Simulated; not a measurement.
CrIr3:

```
CELL_PARAMETERS angstrom
3.81414 0.00000 0.00000
0.00000 3.81414 0.00000
0.00000 0.00000 3.81414
ATOMIC_POSITIONS crystal
Ir 0.50000 0.00000 0.50000
Ir 0.50000 0.50000 0.00000
Ir 0.00000 0.50000 0.50000
Cr 0.00000 0.00000 0.00000
```

The cell comes from a database or a generator and needn't be the stable form of this composition.

Base run:

| Quantity | Value |
| --- | --- |
| Program | unnamed code |
| Functional | r2SCAN |
| Potentials or basis | all-electron LAPW, scalar-relativistic |
| Cutoff | 266 eV (chosen from the basis error) |
| Basis error allowed | 0.002 eV/atom |
| k mesh | 7 × 7 × 7 |
| Occupations | fermi-dirac, width 0.05 eV |
| Spin | collinear spin, ferromagnetic start |
| Starting moments | [0.6, 0.6, 0.6, 3.0] μB |

Its results: pressure -1.9 GPa; net moment 1.20 μB per cell; site moments Ir -0.40; Cr +2.40 μB.

Question: The run is repeated on the same cell with these changes: functional from r2SCAN to LDA. What comes out?

Answer: Pressure -15.9 GPa; net moment 1.07 μB per cell; site moments Ir -0.16; Cr +1.54 μB.

Caveats: the starting moments weren't kept.

Wall times with 4 atoms in the input: LDA band structure, 58 s; r2SCAN band structure, 95 s. They ran on 4 threads of AMD EPYC (Zen 3). The times give a sense of scale, and aren't a controlled comparison. The hosts were shared, so the times are rough. The program was a development build.
